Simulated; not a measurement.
Level of theory: DFT PBE, scalar-relativistic, plane waves, PAW. All cells share a 420 eV cutoff and Γ-centred k meshes spaced at most about 0.3 Å⁻¹ (2π included). No spin polarisation.

Temperature and zero-point effects are left out.

Two relaxed structures of AlIn2N3:

A. Space group Cmc2_1 (No. 36), orthorhombic, a = 10.291 Å, b = 5.923 Å, c = 5.500 Å. Al is surrounded by 4 N at 1.91–1.92 Å; around In lie 4 N at 2.18–2.19 Å; N on a site of symmetry 1 is surrounded by 1 Al at 1.91 Å and 3 In at 2.18–2.19 Å; N on a site of symmetry m is surrounded by 2 Al at 1.91–1.92 Å and 2 In at 2.19 Å.

B. Space group I4/mmm (No. 139), tetragonal, a = 3.217 Å, c = 13.570 Å. Around Al lie 2 N at 2.09 Å and 4 N at 2.27 Å; around In lie 5 N at 2.20–2.28 Å and 1 N at 2.49 Å; N on a site of symmetry 4/mmm has 2 In at 2.20 Å and 4 Al at 2.27 Å; N on a site of symmetry 4mm has 1 Al at 2.09 Å, 4 In at 2.28 Å and 1 In at 2.49 Å.

Question: Which would you expect to be lower, and how large is the difference?

Answer: A is lower, by 0.37 eV/atom. A has Al and In ordered on wurtzite sites, space group Cmc2_1 (No. 36), 14.0 Å³/atom and a gap of 0.88 eV on its mesh; B has Al and In ordered on rock salt sites, space group I4/mmm (No. 139), 11.7 Å³/atom and a gap of 0.69 eV. Counting N atoms around Al and In (those within 1.25 times the shortest such distance or 1.15 times the sum of covalent radii; a plus sign parts nearer from farther groups), A has Al 4, In 4 and B has Al 6, In 5+1. The lower one is the more open, so pressure narrows the difference. Origin: A, reached from a Materials Project cell; B, invented. Shaken at random and relaxed again, B falls into a cell with Al and In ordered on zinc blende sites, space group Imm2 (No. 44), 0.34 eV/atom lower, so it is a saddle point or a shallow minimum.

Kohn–Sham gaps at this level usually fall short of measured ones. Cells without such a test can be saddle points.
